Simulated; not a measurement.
Input and command of a calculation (plane waves; scalar-relativistic PAW potentials unless the input names others):

```yaml
crystal:
  lattice:
    - [0.0, 2.7694942395, 2.7694942395]
    - [2.7694942395, 0.0, 2.7694942395]
    - [2.7694942395, 2.7694942395, 0.0]
  atoms:
    - { symbol: Ge, position: [0.0, 0.0, 0.0] }
    - { symbol: Si, position: [0.25, 0.25, 0.25] }
basis:
  ecutwfc: "50 eV"
kpoints:
  mp_grid: { grid: [12, 12, 12] }
hamiltonian:
  xc: pbesol
scf:
  occupations: { method: gaussian, width: 0.02 }
  max_iter: 80
output:
  forces: true
  eigenvalues: true
  stress: true
```

```bash
dft run input.yaml --threads 1 --pin off --max-ram 2560MiB --backend cpu --events-out ev --progress --plain --runs-dir out
```

Abridged log:
```
Pseudopotentials: kind: paw
Pseudopotential: Ge, paw, valence charge 14, recommended cutoff 420 eV (normal)
Pseudopotential: Si, paw, valence charge 4, recommended cutoff 420 eV (normal)
Functional definition: PBEsol
Crystal: 2 atoms, lattice volume = 42.485 Å³
Basis set: ecut = 50 eV, 27 PW (Γ), exchange–correlation on 20×20×20 points (8 copies of the dense FFT grid, shifted against one another)
Bands: 13, of which v1, the nominal top of the filled ones, is band 9 counted from 1 (8 counted from 0)
Symmetry: 24 space group operations
Space group: F-43m (ITA 216), of the structure as read, at distance tolerance 3.5e-5 Å
k-points: 72 of 1728 (time reversal used)
Initial density: superposition of atomic densities (neutral atoms: chi_scale 0, normalization atom), corrected by the library's trained network
Initial wavefunctions: pseudopotential atomic-orbital guess
Functional: x = pbesol(κ = 0.804, μ = 0.12345679), c = pbesol(β = 0.046)
SCF iter   1: F=—  HF=-4542.675694 eV  |F-HF|=—  |Δ(HF+E_count)|=         —  Δρ=1.81e0  dr2=1.02e3  ethr=1.77e-3  ⟨swp⟩=1.0  Hψ=2455  notcnv=0
SCF iter   2: F=—  HF=-3856.708799 eV  |F-HF|=—  |Δ(HF+E_count)|=    6.86e2  Δρ=3.47e-1  dr2=1.04e2  ethr=1.77e-3  ⟨swp⟩=5.2  Hψ=5723  notcnv=0  defer=19
SCF iter   3: F=—  HF=-3815.051141 eV  |F-HF|=—  |Δ(HF+E_count)|=    4.17e1  Δρ=9.19e-2  dr2=3.97e0  ethr=1.77e-3  ⟨swp⟩=3.7  Hψ=3044  notcnv=0  defer=14
SCF iter   4: F=—  HF=-3813.150673 eV  |F-HF|=—  |Δ(HF+E_count)|=    1.90e0  Δρ=1.96e-2  dr2=3.43e-1  ethr=1.77e-3  ⟨swp⟩=2.3  Hψ=2353  notcnv=0  defer=14
SCF iter   5: F=—  HF=-3812.975452 eV  |F-HF|=—  |Δ(HF+E_count)|=   1.75e-1  Δρ=3.78e-3  dr2=1.24e-2  ethr=1.77e-3  ⟨swp⟩=1.9  Hψ=1501  notcnv=0  defer=13
SCF iter   6: F=—  HF=-3812.970465 eV  |F-HF|=—  |Δ(HF+E_count)|=   4.99e-3  Δρ=3.80e-4  dr2=6.33e-5  ethr=6.87e-5  ⟨swp⟩=2.3  Hψ=1609  notcnv=0  defer=13
SCF iter   7: F=—  HF=-3812.935328 eV  |F-HF|=—  |Δ(HF+E_count)|=   3.51e-2  Δρ=1.62e-4  dr2=1.00e-5  ethr=3.52e-7  ⟨swp⟩=2.1  Hψ=1378  notcnv=0  defer=13
SCF iter   8: F=—  HF=-3812.935325 eV  |F-HF|=—  |Δ(HF+E_count)|=   2.64e-6  Δρ=5.51e-5  dr2=1.31e-6  ethr=5.55e-8  ⟨swp⟩=2.2  Hψ=1235  notcnv=0  defer=13
SCF iter   9: F=—  HF=-3812.935325 eV  |F-HF|=—  |Δ(HF+E_count)|=   4.24e-7  Δρ=1.76e-5  dr2=1.31e-7  ethr=7.27e-9  ⟨swp⟩=1.4  Hψ=982  notcnv=0  defer=13
SCF iter  10: F=-3812.935325 eV  HF=-3812.935325 eV  |F-HF|=1.36e-9  |Δ(HF+E_count)|=   4.46e-8  Δρ=2.25e-6  dr2=2.27e-9  ethr=5.56e-10  ⟨swp⟩=4.0  Hψ=2880  notcnv=0
SCF 1 converged in 10 iterations: F = -3812.935325 eV  dr2 = 2.27e-9
SCF converged after 10 iterations
Free energy (F): -3812.935325 eV
Harris-Foulkes:  -3812.935325 eV  (|F-HF|=1.36e-9)
Internal energy: -3812.934240 eV  (E = F + TS)
E sigma→0 (E₀):  -3812.934782 eV
Entropy (-TS):   -0.001085 eV (-0.543 meV/atom)
Fermi energy:    11.622345 eV
--- Forces (eV/Å), atoms counted from 1 ---
  atom   1  Ge     0.00000000     0.00000000     0.00000000
  atom   2  Si     0.00000000     0.00000000     0.00000000
--- Stress (GPa, compression-positive) ---
     -180.864054       0.000000       0.000000
        0.000000    -180.864054       0.000000
        0.000000       0.000000    -180.864054
  P = ⅓ Tr σ = -180.8641 GPa (-1808.641 kbar)
```

**Question.** Find the fault.

**Answer.** The fault is a cutoff far too low (basis.ecutwfc: 420 → "50 eV", the first being the value of the sound run). Setting it back cures it. The log, from which this was withheld above, says: «Warning: basis.ecutwfc = 50 eV is below the records' recommended 420 eV, and the density's cutoff is lower with it unless basis.ecutrho_ratio is high enough to keep the records' density cutoff: compare with a run at a higher cutoff» The run converged all the same, with an energy at zero smearing 531.0 eV/atom above the reference's, pressure -180.86 GPa, largest force 0.000 eV/Å, no gap on the mesh, so convergence alone doesn't show that an input is right. A reference run on usual settings, whose relaxation ended at this geometry, converged, and the end of its own relaxation has pressure 0.06 GPa, largest force 0.000 eV/Å, gap on the mesh 0.46 eV.

Time: 0.59 s on 1 thread of Intel(R) Xeon(R) 6975P-C (Granite Rapids) (shared host), peak memory 0.31 GiB.